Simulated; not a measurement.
CrB4:

```
Cr B
1.0
    -1.43585    2.37410    2.74280
     1.43585   -2.37410    2.74280
     1.43585    2.37410   -2.74280
Cr B
1 4
Direct
  0.00000 0.00000 0.00000
  0.53740 0.34410 0.19330
  0.46260 0.65590 0.80670
  0.84920 0.65590 0.19330
  0.15080 0.34410 0.80670
```

Alike in all runs: program unnamed; functional PBEsol; potentials or basis built-in PAW; cutoff 420 eV (not typed: the program's choice for these potentials); k mesh 8 × 8 × 8; occupations fermi-dirac, width 0.05 eV; hubbard terms Cr d U = 5 eV.

Starts and where they ended:

```tsv
start	free energy over the lowest (meV/atom)	net moment (μB)	site or absolute moments (μB)	gap
collinear spin, ferromagnetic start of up to 4.5 μB	0.0	1.59	Cr +1.75; B -0.07	none (metal or under the smearing width)
collinear spin, random start of up to 0.96 μB	0.0	1.59	Cr +1.75; B -0.07	none (metal or under the smearing width)
no spin polarisation	26.2	-	-	none (metal or under the smearing width)
collinear spin, ferromagnetic start of up to 3 μB	0.0	1.59	Cr +1.75; B -0.07	none (metal or under the smearing width)
```

Allowing spin polarisation gains 26 meV/atom. A still lower state may exist.

Caveats: the U is typed as a test and isn't derived for this compound; the magnetic or orbital state may not be the lowest (some runs); a cell with one magnetic atom can't hold antiferromagnetic order, which such compounds often take (some runs); U without spin polarisation on a metal has little footing (some runs).

Time and hardware: 4 timed runs behind this (PBEsol+U single point; inputs of 5 atoms) took 4.5 to 82 s of wall time each, on 2 threads of Arm Neoverse V1. Launch command: `dft run input.yaml --threads 2 --pin off --max-ram 5632MiB --backend cpu --events-out ev --progress --plain --runs-dir out`. The hosts were shared, and the program was a development build.
